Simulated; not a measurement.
# YbO: levels along high-symmetry lines

```yaml
crystal:
  lattice:
    - [0.00000, 2.37453, 2.37453]
    - [2.37453, 0.00000, 2.37453]
    - [2.37453, 2.37453, 0.00000]
  atoms:
    - { symbol: Yb, position: [0.00000, 0.00000, 0.00000] }
    - { symbol: O, position: [0.50000, 0.50000, 0.50000] }
```

Atoms are numbered in the order listed.

Structure from Materials Project entry mp-1216 (possibly hypothetical), not relaxed further.

Semilocal functionals without a Hubbard term describe localised f shells poorly; where the shell is localised, the real material differs.

Spin–orbit coupling is left out, though it moves levels of the heavy atoms by tenths of an eV or more.

All numbers below come from DFT, LDA, all-electron LAPW, scalar-relativistic.

The runs use a Γ-centred 10×10×10 k mesh, Fermi–Dirac smearing of 0.01 eV, basis error target 0.5 meV/atom, no spin polarisation.

Points in fractions of the reciprocal vectors of this cell: Γ (0, 0, 0), X (0.5, 0, 0.5), U (0.625, 0.25, 0.625), K (0.375, 0.375, 0.75), L (0.5, 0.5, 0.5), W (0.5, 0.25, 0.75). The path joins them by straight lines in the order Γ–X–U–K–Γ–L–W–X; legs that retrace an earlier one aren't tabulated. Energies are in eV from the Fermi level.

(1) Metal or insulator at this level of theory?

(2) Tabulate bands 21 to 27, counted from the lowest band of the run, along the path.

Answers

(1) No gap opens: metallic or semimetallic.

(2) 
```json
{"k (1/Å)": "0.00", "point": "Γ", "band 21": "-0.22", "band 22": "-0.09", "band 23": "0.04", "band 24": "0.04", "band 25": "0.04", "band 26": "2.52", "band 27": "2.52"}
{"k (1/Å)": "0.33", "point": "", "band 21": "-0.25", "band 22": "-0.12", "band 23": "-0.02", "band 24": "-0.02", "band 25": "0.87", "band 26": "1.81", "band 27": "3.40"}
{"k (1/Å)": "0.66", "point": "", "band 21": "-0.31", "band 22": "-0.28", "band 23": "-0.05", "band 24": "-0.05", "band 25": "0.61", "band 26": "2.37", "band 27": "5.47"}
{"k (1/Å)": "0.99", "point": "", "band 21": "-0.33", "band 22": "-0.33", "band 23": "-0.13", "band 24": "-0.06", "band 25": "-0.06", "band 26": "4.02", "band 27": "6.94"}
{"k (1/Å)": "1.32", "point": "X", "band 21": "-0.33", "band 22": "-0.33", "band 23": "-0.29", "band 24": "-0.06", "band 25": "-0.06", "band 26": "5.03", "band 27": "7.35"}
{"k (1/Å)": "1.44", "point": "", "band 21": "-0.33", "band 22": "-0.33", "band 23": "-0.29", "band 24": "-0.07", "band 25": "-0.01", "band 26": "5.14", "band 27": "7.23"}
{"k (1/Å)": "1.56", "point": "", "band 21": "-0.33", "band 22": "-0.32", "band 23": "-0.28", "band 24": "-0.10", "band 25": "0.17", "band 26": "5.47", "band 27": "6.41"}
{"k (1/Å)": "1.67", "point": "", "band 21": "-0.33", "band 22": "-0.32", "band 23": "-0.28", "band 24": "-0.13", "band 25": "0.58", "band 26": "5.63", "band 27": "5.91"}
{"k (1/Å)": "1.79", "point": "U", "band 21": "-0.33", "band 22": "-0.31", "band 23": "-0.28", "band 24": "-0.17", "band 25": "1.21", "band 26": "4.91", "band 27": "6.33"}
{"k (1/Å)": "1.99", "point": "", "band 21": "-0.34", "band 22": "-0.29", "band 23": "-0.28", "band 24": "-0.20", "band 25": "1.82", "band 26": "4.04", "band 27": "6.40"}
{"k (1/Å)": "2.20", "point": "", "band 21": "-0.35", "band 22": "-0.28", "band 23": "-0.27", "band 24": "-0.24", "band 25": "2.81", "band 26": "2.85", "band 27": "6.39"}
{"k (1/Å)": "2.40", "point": "", "band 21": "-0.34", "band 22": "-0.29", "band 23": "-0.28", "band 24": "-0.20", "band 25": "1.82", "band 26": "4.04", "band 27": "6.40"}
{"k (1/Å)": "2.60", "point": "K", "band 21": "-0.33", "band 22": "-0.31", "band 23": "-0.28", "band 24": "-0.17", "band 25": "1.21", "band 26": "4.91", "band 27": "6.33"}
{"k (1/Å)": "2.95", "point": "", "band 21": "-0.30", "band 22": "-0.28", "band 23": "-0.25", "band 24": "-0.23", "band 25": "3.27", "band 26": "3.39", "band 27": "5.76"}
{"k (1/Å)": "3.30", "point": "", "band 21": "-0.25", "band 22": "-0.23", "band 23": "-0.22", "band 24": "-0.19", "band 25": "2.43", "band 26": "3.01", "band 27": "4.10"}
{"k (1/Å)": "3.65", "point": "", "band 21": "-0.22", "band 22": "-0.11", "band 23": "-0.09", "band 24": "-0.06", "band 25": "1.11", "band 26": "2.33", "band 27": "2.94"}
{"k (1/Å)": "4.00", "point": "Γ", "band 21": "-0.22", "band 22": "-0.09", "band 23": "0.04", "band 24": "0.04", "band 25": "0.04", "band 26": "2.52", "band 27": "2.52"}
{"k (1/Å)": "4.29", "point": "", "band 21": "-0.22", "band 22": "-0.10", "band 23": "-0.05", "band 24": "-0.05", "band 25": "0.82", "band 26": "2.50", "band 27": "2.94"}
{"k (1/Å)": "4.58", "point": "", "band 21": "-0.21", "band 22": "-0.21", "band 23": "-0.17", "band 24": "-0.17", "band 25": "2.62", "band 26": "2.65", "band 27": "4.02"}
{"k (1/Å)": "4.86", "point": "", "band 21": "-0.26", "band 22": "-0.25", "band 23": "-0.25", "band 24": "-0.21", "band 25": "3.07", "band 26": "4.48", "band 27": "5.31"}
{"k (1/Å)": "5.15", "point": "L", "band 21": "-0.27", "band 22": "-0.27", "band 23": "-0.26", "band 24": "-0.21", "band 25": "3.34", "band 26": "5.39", "band 27": "5.95"}
{"k (1/Å)": "5.38", "point": "", "band 21": "-0.29", "band 22": "-0.27", "band 23": "-0.26", "band 24": "-0.22", "band 25": "3.30", "band 26": "4.41", "band 27": "6.10"}
{"k (1/Å)": "5.62", "point": "", "band 21": "-0.32", "band 22": "-0.27", "band 23": "-0.27", "band 24": "-0.23", "band 25": "3.10", "band 26": "3.44", "band 27": "6.73"}
{"k (1/Å)": "5.85", "point": "", "band 21": "-0.35", "band 22": "-0.28", "band 23": "-0.27", "band 24": "-0.24", "band 25": "2.81", "band 26": "2.85", "band 27": "6.39"}
{"k (1/Å)": "6.09", "point": "W", "band 21": "-0.35", "band 22": "-0.29", "band 23": "-0.27", "band 24": "-0.24", "band 25": "2.67", "band 26": "2.67", "band 27": "6.17"}
{"k (1/Å)": "6.25", "point": "", "band 21": "-0.34", "band 22": "-0.29", "band 23": "-0.29", "band 24": "-0.20", "band 25": "1.46", "band 26": "4.03", "band 27": "6.04"}
{"k (1/Å)": "6.42", "point": "", "band 21": "-0.33", "band 22": "-0.31", "band 23": "-0.29", "band 24": "-0.14", "band 25": "0.53", "band 26": "5.45", "band 27": "5.68"}
{"k (1/Å)": "6.58", "point": "", "band 21": "-0.33", "band 22": "-0.32", "band 23": "-0.29", "band 24": "-0.08", "band 25": "0.05", "band 26": "5.24", "band 27": "6.83"}
{"k (1/Å)": "6.75", "point": "X", "band 21": "-0.33", "band 22": "-0.33", "band 23": "-0.29", "band 24": "-0.06", "band 25": "-0.06", "band 26": "5.03", "band 27": "7.35"}
```

The run behind this (2 atoms in its input) took 14 s (wall time) on one thread (processor not recorded). The program was a development build.
